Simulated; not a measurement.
# Li2O (Fm-3m): further runs

The runs below take Li2O through single point, with PBE.

Program: an electronic-structure code. These are calculated values, not measurements. Logs are shortened: lines on timing, memory, paths and dates and some standing lists are left out, and cuts for length are marked.

### Step 1. Starting point

It takes space group Fm-3m (No. 225, cubic). Conventional cell: a = 4.654 Å, b = 4.654 Å, c = 4.654 Å, α = 90.00°, β = 90.00°, γ = 90.00°. O (site symmetry m-3m) has 8 Li at 2.02 Å as nearest neighbours. Li (site symmetry -43m) has 4 O at 2.02 Å as nearest neighbours.

The cell comes from a database or a generator and needn't be the stable form of this composition.

### Step 2. Single point, PBE

Input file input.yaml:

```yaml
crystal:
  lattice:
    - [0.0, 2.3268543819, 2.3268543819]
    - [2.3268543819, 0.0, 2.3268543819]
    - [2.3268543819, 2.3268543819, 0.0]
  atoms:
    - { symbol: O, position: [0.0, 0.0, 0.0] }
    - { symbol: Li, position: [0.25, 0.25, 0.25] }
    - { symbol: Li, position: [0.75, 0.75, 0.75] }
hamiltonian:
  xc: pbe
  pseudopotentials: { kind: nc, accuracy: standard }
kpoints:
  mp_grid: { grid: [10, 10, 10] }
scf:
  occupations: { method: fermi_dirac, width: 0.05 }
output:
  forces: true
  stress: true
  eigenvalues: true
  write_density: true
  write_potential: true
  elf: true
  volumetric_format: npy
```

Potentials or basis: PseudoDojo standard (PBE files).

Run with:

```sh
$ dft run input.yaml --threads 2 --pin off --max-ram 5632MiB --backend cpu --events-out ev --progress --plain --runs-dir out
```

The log of the run:

```text
Warning: RAYON_NUM_THREADS=2 ignored (pool sized by the plan → 2); use --threads N
Engine: dft, x86_64-unknown-linux-gnu
Pseudopotentials: kind: nc
Pseudopotential: O, nc, valence charge 6, recommended cutoff 1142.878222 eV (normal), O.nc.paw (PseudoDojo's, or run here from an input of PseudoDojo's; its table is named by hamiltonian.pseudopotentials.accuracy)
Pseudopotential: Li, nc, valence charge 3, recommended cutoff 1006.821291 eV (normal), Li.nc.paw (PseudoDojo's, or run here from an input of PseudoDojo's; its table is named by hamiltonian.pseudopotentials.accuracy)
Functional definition: PBE
  parameter kappa = 0.804
  parameter beta = 0.06672455060314922
  exchange = pbe_x(kappa = kappa, mu = beta*pi^2/3)
  correlation = pbe_c(beta = beta)
Crystal: 3 atoms, lattice volume = 25.196 Å³
Basis set: ecut = 1142.878222 eV, 2229 PW (Γ), exchange–correlation on 80×80×80 points (8 copies of the dense FFT grid, shifted against one another)
Bands: 10, of which v1, the nominal top of the filled ones, is band 6 counted from 1 (5 counted from 0)
Symmetry: 48 space group operations
Space group: Fm-3m (ITA 225), of the structure as read, at distance tolerance 2.9e-5 Å
k-points: 47 of 1000
Non-local potential: O, projectors of the file, l = 0: 2, l = 1: 2, l = 2: 1
Non-local potential: Li, projectors of the file, l = 0: 2, l = 1: 2
Initial density: superposition of atomic densities (chi_scale 0.1, normalization cell, long waves kept (reshape's long-wave potential 0.00 eV rms))
Initial wavefunctions: pseudopotential atomic-orbital guess
Functional: x = pbe(κ = 0.804, μ = 0.2195149727645171), c = pbe(β = 0.06672455060314922)
SCF iter   1: F=—  HF=-845.557943 eV  |F-HF|=—  |Δ(HF+E_count)|=         —  Δρ=5.86e-2  dr2=4.99e-1  ethr=3.10e-3  ⟨swp⟩=4.0  Hψ=3026  notcnv=0
preconditioner: auto → none  [insulator: Δε(μ)=5.072 eV  Ē_g=15.722 eV  σ=0.050 eV  W_gap=1.00  n_scr=8 (ndim 8)  ℏωp=20.9 eV  f_vac=0.000  D(μ)=0.00/eV (n_scr^D=0)  ε∞_Penn≈2.8]
SCF iter   2: F=—  HF=-845.448301 eV  |F-HF|=—  |Δ(HF+E_count)|=   1.10e-1  Δρ=2.93e-2  dr2=1.06e-1  ethr=3.10e-3  ⟨swp⟩=2.0  Hψ=1032  notcnv=0
SCF iter   3: F=—  HF=-845.461963 eV  |F-HF|=—  |Δ(HF+E_count)|=   1.37e-2  Δρ=1.99e-2  dr2=9.23e-2  ethr=8.84e-4  ⟨swp⟩=2.3  Hψ=876  notcnv=0
SCF iter   4: F=—  HF=-845.441477 eV  |F-HF|=—  |Δ(HF+E_count)|=   2.05e-2  Δρ=2.84e-3  dr2=6.93e-4  ethr=7.69e-4  ⟨swp⟩=2.5  Hψ=784  notcnv=0
SCF iter   5: F=—  HF=-845.441768 eV  |F-HF|=—  |Δ(HF+E_count)|=   2.91e-4  Δρ=8.63e-4  dr2=2.29e-4  ethr=5.78e-6  ⟨swp⟩=2.0  Hψ=885  notcnv=0
SCF iter   6: F=—  HF=-845.441745 eV  |F-HF|=—  |Δ(HF+E_count)|=   2.25e-5  Δρ=1.97e-4  dr2=1.25e-5  ethr=1.91e-6  ⟨swp⟩=2.0  Hψ=638  notcnv=0
SCF iter   7: F=—  HF=-845.441735 eV  |F-HF|=—  |Δ(HF+E_count)|=   1.01e-5  Δρ=1.91e-5  dr2=1.18e-7  ethr=1.04e-7  ⟨swp⟩=2.2  Hψ=625  notcnv=0
SCF iter   8: F=-845.441735 eV  HF=-845.441735 eV  |F-HF|=1.07e-9  |Δ(HF+E_count)|=   2.89e-8  Δρ=2.83e-6  dr2=1.39e-9  ethr=8.33e-10  ⟨swp⟩=7.8  Hψ=2536  notcnv=0
SCF 1 converged in 8 iterations: F = -845.441735 eV  dr2 = 1.39e-9
SCF converged after 8 iterations
Free energy (F): -845.441735 eV
Harris-Foulkes:  -845.441735 eV  (|F-HF|=1.07e-9)
Internal energy: -845.441735 eV  (E = F + TS)
E sigma→0 (E₀):  -845.441735 eV
Fermi energy:    5.178515 eV
--- Per-component energies (eV) ---
  E_band       = -176.878935
  E_kinetic    = 589.454608
  E_local      = -607.370782  (includes V_loc(G=0)·N_el)
  E_nonlocal   = -322.639019
  E_hartree    = 206.437087
  E_xc         = -208.608509
  E_vxc        = -249.198706  (∫ρ·V_xc dr)
  E_ewald      = -502.715121
  E_smearing   = -0.000000  (= −TS)
  E_closure    = 0.000000  (closes the sum)
  Σ components = -845.441735   (vs F -845.441735, Δ=0.00e0)
--- Forces (eV/Å), atoms counted from 1 ---
  atom   1  O     -0.00000000     0.00000000    -0.00000000
  atom   2  Li     0.00000000    -0.00000000     0.00000000
  atom   3  Li     0.00000000     0.00000000     0.00000000
  max |Σ_I F_I| component: 2.31e-17 eV/Å
--- Stress (GPa, compression-positive) ---
       -1.549500      -0.000000       0.000000
        0.000000      -1.549500      -0.000000
       -0.000000      -0.000000      -1.549500
  P = ⅓ Tr σ = -1.5495 GPa (-15.495 kbar)
--- Band table (eV; the first three rows and the last of 47) ---
  k-point 0: bands = ["-40.3364", "-40.0295", "-12.7030", "2.6540", "2.6540", "2.6540", "7.7724", "14.4876", "14.4876", "14.4876"]
  k-point 1: bands = ["-40.3277", "-40.0360", "-12.6840", "2.3207", "2.6083", "2.6083", "8.0484", "14.4934", "14.6292", "14.6292"]
  k-point 2: bands = ["-40.3029", "-40.0550", "-12.6325", "1.5560", "2.4937", "2.4937", "8.7422", "14.3882", "14.8927", "14.8927"]
  k-point 46: bands = ["-40.1824", "-40.1514", "-12.4285", "0.9298", "1.1626", "1.2357", "9.4481", "13.3097", "16.3361", "16.6721"]
```

Wall time 0.96 s (2 threads of Intel Xeon 6975P-C (Granite Rapids), shared host); peak memory 0.4 GiB.

What came out:

```yaml
Free_energy: -845.4417 eV
Pressure: -1.5 GPa
Band_gap_on_the_k_mesh: 4.96 eV, indirect (least direct gap 5.12 eV)
```

A k mesh can miss the band edges.

### Step 3. Single point, PBE

input.yaml: that of step 2 with these lines changed.

```diff
@@ -11,3 +11,3 @@
   xc: pbe
-  pseudopotentials: { kind: nc, accuracy: standard }
+  pseudopotentials: { kind: nc, accuracy: stringent }
 kpoints:
```

Potentials or basis: PseudoDojo stringent (PBE files).

Run with:

```sh
$ dft run input.yaml --threads 2 --pin off --max-ram 5632MiB --backend cpu --events-out ev --progress --plain --runs-dir out
```

It took 1.1 s on 2 threads of Intel Xeon 6975P-C (Granite Rapids), shared host; peak memory 0.4 GiB.

Results (log left out):

* Free energy: -852.2639 eV
* Pressure: -1.6 GPa
* Band gap on the k mesh: 4.96 eV, indirect (least direct gap 5.11 eV)

Levels at points of the mesh, in eV from the valence-band top:
| k point | band 4 | band 5 | band 6 | band 7 | band 8 | band 9 |
| --- | --- | --- | --- | --- | --- | --- |
| (0.00, 0.00, 0.00) | 0.00 | 0.00 | 0.00 | 5.11 | 11.82 | 11.82 |
| (0.00, 0.00, -0.50) | -2.71 | -0.43 | -0.43 | 9.07 | 9.60 | 11.96 |
| (0.00, -0.50, -0.50) | -1.58 | -1.34 | -1.34 | 4.96 | 13.33 | 13.33 |

### Step 4. Single point, PBE

input.yaml: that of step 3 with these lines changed.

```diff
@@ -11,3 +11,3 @@
   xc: pbe
-  pseudopotentials: { kind: nc, accuracy: stringent }
+  pseudopotentials: { kind: paw, source: dft }
 kpoints:
@@ -20,5 +20 @@
   eigenvalues: true
-  write_density: true
-  write_potential: true
-  elf: true
-  volumetric_format: npy
```

Potentials or basis: built-in PAW earlier set.

Run with:

```sh
$ dft run input.yaml --threads 2 --pin off --max-ram 5632MiB --backend cpu --events-out ev --progress --plain --runs-dir out
```

The log of the run:

```text
Warning: RAYON_NUM_THREADS=2 ignored (pool sized by the plan → 2); use --threads N
[... 1 set-up line as earlier in the session ...]
Pseudopotentials: kind: paw
Pseudopotential: O, paw, valence charge 6, recommended cutoff 930 eV (normal), O.paw
Pseudopotential: Li, paw, valence charge 3, recommended cutoff 780 eV (normal), Li.paw
[... 5 set-up lines as earlier in the session ...]
Crystal: 3 atoms, lattice volume = 25.196 Å³
Basis set: ecut = 930 eV, 1639 PW (Γ), exchange–correlation on 80×80×80 points (8 copies of the dense FFT grid, shifted against one another)
Bands: 10, of which v1, the nominal top of the filled ones, is band 6 counted from 1 (5 counted from 0)
[... 2 set-up lines as earlier in the session ...]
k-points: 47 of 1000
[... 1 set-up line as earlier in the session ...]
Non-local potential: Li, projectors of the file, l = 0: 2, l = 1: 1, l = 2: 2
[... 24 lines left out ...]
  E_local      = -776.835031  (includes V_loc(G=0)·N_el)
  E_nonlocal   = 43.605873
  E_hartree    = 217.554574
  E_xc         = -136.707415
  E_vxc        = -176.043686  (∫ρ·V_xc dr)
  E_paw        = -190.747551  (= ΣΔE_a)
  E_vpaw       = -69.399261  (= ΣTr[D̂ρ^β])
  E_aug_tail   = 0.000127  (compensation charges beyond the density's cutoff)
  E_ewald      = -502.715121
  E_smearing   = -0.000000  (= −TS)
  E_closure    = -0.000000  (closes the sum)
  Σ components = -979.878653   (vs F -979.878653, Δ=0.00e0)
--- Forces (eV/Å), atoms counted from 1 ---
  atom   1  O     -0.00000000     0.00000000     0.00000000
  atom   2  Li     0.00000000     0.00000000    -0.00000000
  atom   3  Li     0.00000000     0.00000000    -0.00000000
  max |Σ_I F_I| component: 4.63e-17 eV/Å
--- Stress (GPa, compression-positive) ---
       -1.449060       0.000000       0.000000
       -0.000000      -1.449060      -0.000000
        0.000000      -0.000000      -1.449060
  P = ⅓ Tr σ = -1.4491 GPa (-14.491 kbar)
--- Band table (eV; the first three rows and the last of 47) ---
  k-point 0: bands = ["-40.3878", "-40.0803", "-12.7973", "2.6051", "2.6051", "2.6051", "7.7067", "14.4109", "14.4109", "14.4109"]
  k-point 1: bands = ["-40.3791", "-40.0867", "-12.7784", "2.2699", "2.5592", "2.5592", "7.9842", "14.4197", "14.5531", "14.5531"]
  k-point 2: bands = ["-40.3542", "-40.1058", "-12.7273", "1.5020", "2.4440", "2.4440", "8.6808", "14.3210", "14.8180", "14.8180"]
  k-point 46: bands = ["-40.2334", "-40.2024", "-12.5248", "0.8731", "1.1080", "1.1810", "9.3907", "13.2406", "16.2863", "16.6247"]
```

Wall time 0.67 s (2 threads of Intel Xeon 6975P-C (Granite Rapids), shared host); peak memory 0.41 GiB.

Results:

- Free energy: -979.8787 eV
- Pressure: -1.4 GPa
- Band gap on the k mesh: 4.94 eV, indirect (least direct gap 5.10 eV)

### Step 5. Single point, PBE

input.yaml: that of step 4 with these lines changed.

```diff
@@ -11,3 +11,3 @@
   xc: pbe
-  pseudopotentials: { kind: paw, source: dft }
+  pseudopotentials: { kind: nc }
 kpoints:
@@ -20 +20,5 @@
   eigenvalues: true
+  write_density: true
+  write_potential: true
+  elf: true
+  volumetric_format: npy
```

Potentials or basis: NC.

Run with:

```sh
$ dft run input.yaml --threads 2 --pin off --max-ram 5632MiB --backend cpu --events-out ev --progress --plain --runs-dir out
```

It took 1.3 s on 2 threads of Intel Xeon 6975P-C (Granite Rapids), shared host; peak memory 0.37 GiB.

The run converged. Its results:

* Free energy: -861.0492 eV
* Pressure: -1.5 GPa
* Band gap on the k mesh: 4.95 eV, indirect (least direct gap 5.11 eV)

Levels at points of the mesh, in eV from the valence-band top:
```
             k point  band 3  band 4  band 5  band 6  band 7  band 8  band 9  band 10
  (0.00, 0.00, 0.00)  -15.38    0.00    0.00    0.00    5.11   11.81   11.81    11.81
 (0.00, 0.00, -0.50)  -15.17   -2.71   -0.43   -0.43    9.07    9.59   11.95    11.95
(0.00, -0.50, -0.50)  -15.12   -1.58   -1.34   -1.34    4.95   13.33   13.33    14.42
```

A k mesh can miss the band edges. Expect the measured gap to be larger: semilocal functionals such as PBE lack the derivative discontinuity.

### Step 6. The runs side by side

```tsv
potentials or basis	cutoff (eV)	gap on the mesh (eV)	pressure (GPa)
PseudoDojo standard (PBE files)	1143	4.96	-1.5
PseudoDojo stringent (PBE files)	1306	4.96	-1.6
built-in PAW earlier set	930	4.94	-1.4
NC	1240	4.95	-1.5
```

Alike in all rows: task single point; level PBE; no spin polarisation; cell as given; k mesh 10 × 10 × 10; smearing fermi-dirac 0.05 eV.

Total energies depend on the potentials used, so only differences within one code and one set of settings carry meaning.
